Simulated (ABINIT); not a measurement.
# B2Ru (Pmmn) in ABINIT: reference runs

Aim: a first look at B2Ru with PBEsol, on the cell as given and on a disturbed one.

Everything below comes from runs of ABINIT 10.8.3 (patched build). Logs are shortened: lines on timing, memory, paths and dates and some standing lists are left out, and cuts for length are marked. The log counts tension as positive stress, the text compression.

## 1. The structure

It takes space group Pmmn (No. 59, orthorhombic). Conventional cell: a = 2.865 Å, b = 4.645 Å, c = 4.045 Å, α = 90.00°, β = 90.00°, γ = 90.00°. Ru (site symmetry mm2) is surrounded by 8 B at 2.16 to 2.25 Å. B (site symmetry m) is surrounded by 3 B at 1.77 to 1.90 Å.

## 2. Single point, PBEsol

Contents of run.abi:

```
# Pseudopotentials
pp_dirpath "./"
pseudos "Ru.GGA_PBE-JTH.xml, B.GGA_PBE-JTH.xml"

# Structure
acell 2.865 4.645 4.045 Angstrom
rprim
     1.0000000000     0.0000000000     0.0000000000
     0.0000000000     1.0000000000     0.0000000000
     0.0000000000     0.0000000000     1.0000000000
ntypat 2
znucl 44 5
natom 6
typat 1 1 2 2 2 2
xcart
     2.7070326735     4.3888889244     1.1527064799
     0.0000000000     0.0000000000     6.4912356943
     2.7070326735     6.0654444936     4.8844790493
     2.7070326735     2.7123333553     4.8844790493
     0.0000000000     1.6765555691     2.7594631249
     0.0000000000     7.1012222797     2.7594631249
chkprim 0
chksymtnons 0
tolsym 1.0e-6

# Plane-wave basis
ecut 15.0
pawecutdg 30.0
pawxcdev 0

# k points
kptopt 1
ngkpt 9 6 7
nshiftk 1
shiftk 0.0 0.0 0.0

# Exchange and correlation
ixc -116133

# Bands and occupations
nband 27
occopt 3
tsmear 0.05 eV

# SCF cycle
nstep 100
tolvrs 1.0e-9

# Output
iomode 3
prtwf 0
prtden 0
prteig 0
prtebands 0
enunit 2
```

Potentials or basis: JTH PAW PBE v2.0.

The run is started by

```
$ abinit run.abi > log 2>&1
```

run.abo:

```text
.Version 10.8.3 of ABINIT
 Symmetries : space group Pm m n (# 59); Bravais oP (primitive ortho.)
================================================================================
 Values of the parameters that define the memory need of the present run
     intxc =       0    ionmov =       0      iscf =      17    lmnmax =      18
     lnmax =       6     mgfft =      32  mpssoang =       3    mqgrid =    3001
     natom =       6  nloc_mem =       2    nspden =       1   nspinor =       1
    nsppol =       1      nsym =       8    n1xccc =       1    ntypat =       2
    occopt =       3   xclevel =       2
       mpw =        1026          nfft =       19200          nkpt =          80
 PAW method is used; the additional fine FFT grid is defined by:
   mgfftf=        45    nfftf =     54000
================================================================================
================================================================================

--------------------------------------------------------------------------------
------------- Echo of variables that govern the present computation ------------
--------------------------------------------------------------------------------
 -outvars: echo values of preprocessed input variables --------
            acell      5.4140653507E+00  8.7777778548E+00  7.6439421793E+00 Bohr
              amu      1.01070000E+02  1.08110000E+01
          chkprim           0
      chksymtnons           0
             ecut      1.50000000E+01 Hartree
           enunit           2
                       outvar_i_n : Printing only first  50 k-points.
              ixc     -116133
                       outvar_i_n : Printing only first  50 k-points.
         kptrlatt        9    0    0      0    6    0      0    0    7
          kptrlen      4.87265882E+01
            natom           6
            nband          27
            ngfft          20      32      30
          ngfftdg          30      45      40
             nkpt          80
            nstep         100
             nsym           8
           ntypat           2
                       prtocc : prtvol=0, do not print more k-points.
           occopt           3
        pawecutdg      3.00000000E+01 Hartree
         pawxcdev           0
           prtden           0
        prtebands           0
           prteig           0
            prtwf           0
          spgroup          59
           tolsym      1.00000000E-06
           tolvrs      1.00000000E-09
           tsmear      1.83746611E-03 Hartree
            typat      1  1  2  2  2  2
           useylm           1
                       outvars : Printing only first  50 k-points.
           xangst      1.4324999995E+00  2.3224999992E+00  6.0998599961E-01
                      -4.9290165824E-10 -7.9927570854E-10  3.4350139977E+00
                       1.4324999995E+00  3.2096949994E+00  2.5847549983E+00
                       1.4324999995E+00  1.4353049990E+00  2.5847549983E+00
                      -4.9290165824E-10  8.8719499939E-01  1.4602449990E+00
                      -4.9290165824E-10  3.7578049990E+00  1.4602449990E+00
            xcart      2.7070326744E+00  4.3888889259E+00  1.1527064799E+00
                      -9.3144914108E-10 -1.5104121882E-09  6.4912356943E+00
                       2.7070326744E+00  6.0654444965E+00  4.8844790493E+00
                       2.7070326744E+00  2.7123333553E+00  4.8844790493E+00
                      -9.3144914108E-10  1.6765555691E+00  2.7594631249E+00
                      -9.3144914108E-10  7.1012222827E+00  2.7594631249E+00
             xred      4.9999999983E-01  4.9999999983E-01  1.5079999990E-01
                      -1.7204246361E-10 -1.7207227310E-10  8.4919999943E-01
                       4.9999999983E-01  6.9099999987E-01  6.3899999957E-01
                       4.9999999983E-01  3.0899999979E-01  6.3899999957E-01
                      -1.7204246361E-10  1.9099999987E-01  3.6099999976E-01
                      -1.7204246361E-10  8.0899999979E-01  3.6099999976E-01
            znucl       44.00000    5.00000

================================================================================

 chkinp: Checking input parameters for consistency.

================================================================================
== DATASET  1 ==================================================================

--- !DatasetInfo
iteration_state: {dtset: 1, }
dimensions: {natom: 6, nkpt: 80, mband: 27, nsppol: 1, nspinor: 1, nspden: 1, mpw: 1026, }
cutoff_energies: {ecut:  15.0, pawecutdg:  30.0, }
electrons: {nelect:   4.40000000E+01, charge:   0.00000000E+00, occopt:   3.00000000E+00, tsmear:   1.83746611E-03, }
meta: {optdriver: 0, ionmov: 0, optcell: 0, iscf: 17, paral_kgb: 0, }
...

 Real(R)+Recip(G) space primitive vectors, cartesian coordinates (Bohr,Bohr^-1):
 R(1)=  5.4140654  0.0000000  0.0000000  G(1)=  0.1847041  0.0000000  0.0000000
 R(2)=  0.0000000  8.7777779  0.0000000  G(2)=  0.0000000  0.1139240  0.0000000
 R(3)=  0.0000000  0.0000000  7.6439422  G(3)=  0.0000000  0.0000000  0.1308225
 Unit cell volume ucvol=  3.6326660E+02 bohr^3
 Angles (23,13,12)=  9.00000000E+01  9.00000000E+01  9.00000000E+01 degrees

 Coarse grid specifications (used for wave-functions):

 getcut: wavevector=  0.0000  0.0000  0.0000  ngfft=  20  32  30
         ecut(hartree)=     15.000   => boxcut(ratio)=   2.09100

 Fine grid specifications (used for densities):

[... 85 lines left out ...]
force_length_stats: {min:   5.38067469E-03, max:   9.55299507E-03, mean:   8.16222161E-03, }
...

 Integrated electronic density in atomic spheres:
 ------------------------------------------------
 Atom  Sphere_radius  Integrated_density
    1        2.21047         13.84500049
    2        2.21047         13.85764435
    3        1.70617          1.82741163
    4        1.70617          1.82741163
    5        1.70617          1.83214407
    6        1.70617          1.83214407

================================================================================

 ----iterations are completed or convergence reached----

 Mean square residual over all n,k,spin=   31.458E-07; max=  85.380E-05
 reduced coordinates (array xred) for    6 atoms
       0.499999999828      0.499999999828      0.150799999903
      -0.000000000172     -0.000000000172      0.849199999430
       0.499999999828      0.690999999869      0.638999999572
       0.499999999828      0.308999999787      0.638999999572
      -0.000000000172      0.190999999869      0.360999999761
      -0.000000000172      0.808999999787      0.360999999761
 rms dE/dt=  4.1572E-02; max dE/dt=  8.1339E-02; dE/dt below (all hartree)
    1      -0.000000000000      0.000000000000     -0.041129566210
    2       0.000000000000      0.000000000000      0.041129566210
    3      -0.000000000000     -0.081339223326      0.017749439603
    4      -0.000000000000      0.081339223326      0.017749439603
    5       0.000000000000     -0.081339223326     -0.017749439603
    6       0.000000000000      0.081339223326     -0.017749439603

 cartesian coordinates (angstrom) at end:
    1      1.43249999950710     2.32249999920072     0.60998599960948
    2     -0.00000000049290    -0.00000000079928     3.43501399769332
    3      1.43249999950710     3.20969499939158     2.58475499826918
    4      1.43249999950710     1.43530499900987     2.58475499826918
    5     -0.00000000049290     0.88719499939158     1.46024499903361
    6     -0.00000000049290     3.75780499900987     1.46024499903361

 cartesian forces (hartree/bohr) at end:
    1      0.00000000000000    -0.00000000000000     0.00538067468924
    2     -0.00000000000000    -0.00000000000000    -0.00538067468924
    3      0.00000000000000     0.00926649371530    -0.00232202693142
    4      0.00000000000000    -0.00926649371530    -0.00232202693142
    5     -0.00000000000000     0.00926649371530     0.00232202693142
    6     -0.00000000000000    -0.00926649371530     0.00232202693142
 frms,max,avg= 4.8473485E-03 9.2664937E-03   0.000E+00  0.000E+00  0.000E+00 h/b

 cartesian forces (eV/Angstrom) at end:
    1      0.00000000000000    -0.00000000000000     0.27668541712584
    2     -0.00000000000000    -0.00000000000000    -0.27668541712584
    3      0.00000000000000     0.47650226542013    -0.11940342563024
    4      0.00000000000000    -0.47650226542013    -0.11940342563024
    5     -0.00000000000000     0.47650226542013     0.11940342563024
    6     -0.00000000000000    -0.47650226542013     0.11940342563024
 frms,max,avg= 2.4926068E-01 4.7650227E-01   0.000E+00  0.000E+00  0.000E+00 e/A
 length scales=  5.414065350726  8.777777854842  7.643942179297 bohr
              =  2.865000000000  4.645000000000  4.045000000000 angstroms
 Fermi (or HOMO) energy (hartree) =   0.43041   Average Vxc (hartree)=  -0.46913
 Eigenvalues (hartree) for nkpt=  80  k points:
 kpt#   1, nband= 27, wtk=  0.00265, kpt=  0.0000  0.0000  0.0000 (reduced coord)
  -2.27037   -2.26923   -1.17956   -1.17811   -1.17117   -1.16248   -1.16048   -1.15808
  -0.08334    0.06353    0.10550    0.18416    0.19727    0.23962    0.26700    0.28373
   0.28818    0.31565    0.31906    0.34894    0.36557    0.38962    0.43006    0.49458
   0.57105    0.59078    0.59199
      occupation numbers for kpt#   1
   2.00000    2.00000    2.00000    2.00000    2.00000    2.00000    2.00000    2.00000
   2.00000    2.00000    2.00000    2.00000    2.00000    2.00000    2.00000    2.00000
   2.00000    2.00000    2.00000    2.00000    2.00000    2.00000    1.09507    0.00000
   0.00000    0.00000    0.00000
 prteigrs : prtvol=0 or 1, do not print more k-points.

 Fermi (or HOMO) energy (eV) =  11.71216   Average Vxc (eV)= -12.76575
 Eigenvalues (   eV  ) for nkpt=  80  k points:
 kpt#   1, nband= 27, wtk=  0.00265, kpt=  0.0000  0.0000  0.0000 (reduced coord)
 -61.77992  -61.74876  -32.09748  -32.05808  -31.86904  -31.63279  -31.57840  -31.51283
  -2.26778    1.72864    2.87076    5.01114    5.36805    6.52038    7.26537    7.72065
   7.84180    8.58928    8.68209    9.49505    9.94777   10.60207   11.70262   13.45831
  15.53909   16.07589   16.10895
 prteigrs : prtvol=0 or 1, do not print more k-points.

--- !EnergyTerms
iteration_state     : {dtset: 1, }
comment             : Components of total free energy in Hartree
kinetic             :  2.99437057558214E+01
hartree             :  4.06635799884376E+01
xc                  : -1.23705050072428E+01
Ewald energy        : -1.60215388910772E+02
psp_core            :  9.82293676896231E+00
local_psp           : -1.24716812706991E+02
PAW spherical_terms :  1.40188456231483E+01
internal            : -2.02853638488636E+02
'-kT*entropy'       : -4.40539737094880E-04
total_energy        : -2.02854079028373E+02
total_energy_eV     : -5.51994069601382E+03
...

--- !EnergyTermsDC
iteration_state     : {dtset: 1, }
comment             : '"Double-counting" decomposition of free energy'
band_energy         : -1.66228407727043E+01
Ewald energy        : -1.60215388910772E+02
psp_core            :  9.82293676896231E+00
xc_dc               : -3.71009007362263E+01
PAW spherical_terms :  1.26254403920464E+00
internal            : -2.02853649611536E+02
'-kT*entropy'       : -4.40539737094880E-04
total_energy_dc     : -2.02854090151273E+02
total_energy_dc_eV  : -5.51994099868334E+03
...

--- !EnergyTermsWithPAWCore
iteration_state     : {dtset: 1, }
comment             : 'Components of total free energy, including PAW core contributions'
Total energy        : -9.15661116689223E+03
Total energy DC     : -9.15661117801513E+03
Total energy (eV)   : -2.49164083166567E+05
Total energy DC (eV): -2.49164083469237E+05
...

 Cartesian components of stress tensor (hartree/bohr^3)
  sigma(1 1)=  2.11739777E-04  sigma(3 2)=  0.00000000E+00
  sigma(2 2)=  8.34626408E-05  sigma(3 1)=  0.00000000E+00
  sigma(3 3)=  1.33698089E-04  sigma(2 1)=  0.00000000E+00

-Cartesian components of stress tensor (GPa)         [Pressure= -4.2062E+00 GPa]
- sigma(1 1)=  6.22959933E+00  sigma(3 2)=  0.00000000E+00
- sigma(2 2)=  2.45555567E+00  sigma(3 1)=  0.00000000E+00
- sigma(3 3)=  3.93353358E+00  sigma(2 1)=  0.00000000E+00

== END DATASET(S) ==============================================================
================================================================================

 -outvars: echo values of variables after computation  --------
            acell      5.4140653507E+00  8.7777778548E+00  7.6439421793E+00 Bohr
           etotal     -2.0285409015E+02
            fcart      1.5541955587E-29 -0.0000000000E+00  5.3806746892E-03
                      -3.1083911173E-30 -0.0000000000E+00 -5.3806746892E-03
                       6.2167822346E-30  9.2664937153E-03 -2.3220269314E-03
                       1.5541955587E-30 -9.2664937153E-03 -2.3220269314E-03
                      -7.7709777933E-30  9.2664937153E-03  2.3220269314E-03
                      -1.2433564469E-29 -9.2664937153E-03  2.3220269314E-03
           strten      2.1173977734E-04  8.3462640815E-05  1.3369808902E-04
                       0.0000000000E+00  0.0000000000E+00  0.0000000000E+00
           xangst      1.4324999995E+00  2.3224999992E+00  6.0998599961E-01
                      -4.9290165824E-10 -7.9927570854E-10  3.4350139977E+00
                       1.4324999995E+00  3.2096949994E+00  2.5847549983E+00
                       1.4324999995E+00  1.4353049990E+00  2.5847549983E+00
                      -4.9290165824E-10  8.8719499939E-01  1.4602449990E+00
                      -4.9290165824E-10  3.7578049990E+00  1.4602449990E+00
             xred      4.9999999983E-01  4.9999999983E-01  1.5079999990E-01
                      -1.7204246361E-10 -1.7207227310E-10  8.4919999943E-01
                       4.9999999983E-01  6.9099999987E-01  6.3899999957E-01
                       4.9999999983E-01  3.0899999979E-01  6.3899999957E-01
                      -1.7204246361E-10  1.9099999987E-01  3.6099999976E-01
                      -1.7204246361E-10  8.0899999979E-01  3.6099999976E-01
 Calculation completed.
```

It took 94 s on 1 thread of Arm Neoverse V2, shared host; peak memory 0.16 GiB.

What came out:

```yaml
Free_energy: -5519.9410 eV
Pressure: -4.2 GPa
Largest_force: 0.491 eV/Å
Band_gap_on_the_k_mesh: none (metal or under the smearing width)
```

Forces in eV/Å, atoms in the order of the input:
```
Ru   0.000  0.000  0.277
Ru   0.000  0.000 -0.277
B    0.000  0.477 -0.119
B    0.000 -0.477 -0.119
B    0.000  0.477  0.119
B    0.000 -0.477  0.119
```

Caveat: the PAW data sets were made with another functional, which shifts forces and pressure a little; the atomic spheres overlap.

[end of part 1 of 2]
